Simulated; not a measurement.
A short bond in CsO₂

```
CELL_PARAMETERS angstrom
2.39687 -3.26926 0.00000
2.39687 3.26926 0.00000
0.00000 0.00000 4.00771
ATOMIC_POSITIONS crystal
Cs 0.50000 0.50000 0.00000
O 0.10308 0.89692 0.50000
O 0.89692 0.10308 0.50000
```

The cell is Materials Project entry mp-1181502, used as a structure alone.

Its shortest bond, of 1.348 Å between atom 2 (O) and the nearest image of atom 3 (O), is scaled by moving both atoms along it, with the cell held and the other atoms too. The force apart is half the difference of the two atoms' forces along the bond; it holds the pull and push of their other neighbours too.

All numbers are PBEsol results (scalar-relativistic) from the program, with a Γ-centred 7×7×7 k mesh, Fermi–Dirac smearing of 0.05 eV, spin-polarised from start moments O2 1, O3 1 μB. Methods: LAPW: all electrons, basis error target 1 meV/atom; PAW: frozen-core files, cutoff 420 eV.

Energies are extrapolated to zero smearing and count from the unscaled cell; pressure is positive in compression; gaps take the mesh and a band path. No temperature or zero-point motion is included.

The magnetic state is the one reached from the start moments; other orders weren't searched. Spin–orbit coupling is left out, which matters for the heavy atoms. The PAW files were made under PBE.

| bond (Å) | force apart (eV/Å) | P LAPW (GPa) | ΔE LAPW (eV/atom) | P PAW − LAPW (GPa) | ΔE PAW − LAPW (meV/atom) | force PAW − LAPW (eV/Å) | moment (μB/cell) |
| --- | --- | --- | --- | --- | --- | --- | --- |
| 1.348 | -0.51 | ? | 0.000 | 0.00 | 0.0 | -0.005 | 1.00 |
| 1.281 | 2.58 | 1.48 | 0.021 | -0.02 | -0.3 | -0.029 | 1.00 |
| 1.213 | 7.23 | ? | 0.127 | -0.15 | -2.1 | -0.158 | 1.00 |

What belongs in the row "1.213", column "P LAPW (GPa)"?

5.99.

Give the missing entry: row "1.348", column "P LAPW (GPa)".

-1.77.

Timing: 6 timed runs behind this (inputs of 3 atoms) took 6.2 s to 4.1 min of wall time each (median 97 s), on one thread of Intel Xeon 6975P-C (Granite Rapids). Launch command: `dft run input.yaml --threads 1 --pin off --max-ram 3072MiB --backend cpu --events-out ev --progress --plain --runs-dir out`. The hosts were shared with other jobs. The program was a development build.
